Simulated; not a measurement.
**A crystal of composition NaBH4 at more than one level of theory**

Plane-wave PAW calculations, scalar-relativistic unless spin-orbit coupling is named; Γ-centred meshes, relaxations with the symmetry kept. Pressure is positive in compression. No spin polarisation at the first level.

Settings: cutoff 420 eV, Γ-centred mesh 6×6×4 on the computed 12-atom cell, Gaussian smearing of 0.02 eV; no spin polarisation.

Structure relaxed with PBE+D3(BJ):

```xyz
12
Lattice="4.2380 0.0000 0.0000 0.0000 4.2380 0.0000 0.0000 0.0000 5.7641" Properties=species:S:1:pos:R:3 pbc="T T T"
Na    2.1190    2.1190    2.8821
Na    0.0000    0.0000    0.0000
B     2.1190    2.1190    0.0000
B     0.0000    0.0000    2.8821
H     4.2099    1.0006    2.1820
H     0.0281    3.2374    2.1820
H     1.0006    0.0281    3.5821
H     2.0909    1.1184    0.7001
H     1.1184    2.1471    5.0641
H     3.2374    4.2099    3.5821
H     3.1196    2.0909    5.0641
H     2.1471    3.1196    0.7001
```

```
     level cell cutoff (eV) k mesh primitive cell V (Å³/atom) P (GPa; residual where relaxed) gap on mesh (eV)
PBE+D3(BJ) relaxed          420   6×6×4  a = 4.24 Å, b = 4.24 Å, c = 5.76 Å, α = 90.00°, β = 90.00°, γ = 90.00°          8.6                             0.03              6.29
     HSE06  same cell          420   4×4×4  a = 4.24 Å, b = 4.24 Å, c = 5.76 Å, α = 90.00°, β = 90.00°, γ = 90.00°          8.6                             0.94              7.57
```

Cost: 2 runs of about 1.3 core-minutes in all, on Arm Neoverse V2 (shared hosts).